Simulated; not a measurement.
A plane-wave DFT run (scalar-relativistic PAW potentials unless the input names others): input and command.

```yaml
crystal:
  lattice:
    - [-4.2214347067, 0.0, 0.0]
    - [-2.1107173534, -3.6558696964, 0.0]
    - [-3.6935442966, -2.1324687939, 13.9477823597]
  atoms:
    - { symbol: Cd, position: [-0.145825, 0.854175, 0.25] }
    - { symbol: Cd, position: [-0.437475, 0.562525, 0.75] }
    - { symbol: I, position: [-0.1753864381, -0.1753864381, 0.8721408734] }
    - { symbol: I, position: [0.1162635619, 0.1162635619, 0.3721408734] }
    - { symbol: I, position: [0.5920864381, 0.5920864381, 0.1278591266] }
    - { symbol: I, position: [0.3004364381, 0.3004364381, 0.6278591266] }
basis:
  ecutwfc: 420
kpoints:
  mp_grid: { grid: [7, 7, 2] }
hamiltonian:
  xc: scan0x
scf:
  occupations: { method: gaussian, width: 0.05 }
  max_iter: 75
output:
  forces: true
  eigenvalues: true
  stress: true
```

```bash
dft run input.yaml --threads 2 --pin off --max-ram 5120MiB --backend cpu --events-out ev --progress --plain --runs-dir out
```

What is wrong with this input?

The program refuses it, because of an unknown functional (hamiltonian.xc: "pbesol" → "scan0x"). With the sound run's settings it is accepted.

Abridged log:
```
Error: YAML parse error: error: line 18 column 7: hamiltonian.xc: unknown variant `scan0x`, expected one of `lda`, `lda-pw`, `pw92`, `pbe`, `pbesol`, `rpbe`, `revpbe`, `blyp`, `pbe0`, `revpbe0`, `b3lyp`, `b3lyp5`, `hse06`, `wpbeh`, `hiss`, `lc_wpbe`, `cam_b3lyp`, `hf`, `r2scan`, `r2scanh`, `r2scan0`, `r2scan50`
  --> <input>:18:7
   |
16 |   mp_grid: { grid: [7, 7, 2] }
17 | hamiltonian:
18 |   xc: scan0x
   |       ^ hamiltonian.xc: unknown variant `scan0x`, expected one of `lda`, `lda-pw`, `pw92`, `pbe`, `pbesol`, `rpbe`, `revpbe`, `blyp`, `pbe0`, `revpbe0`, `b3lyp`, `b3lyp5`, `hse06`, `wpbeh`, `hiss`, `lc_wpbe`, `cam_b3lyp`, `hf`, `r2scan`, `r2scanh`, `r2scan0`, `r2scan50`
19 | scf:
20 |   occupations: { method: gaussian, width: 0.05 }
   |
```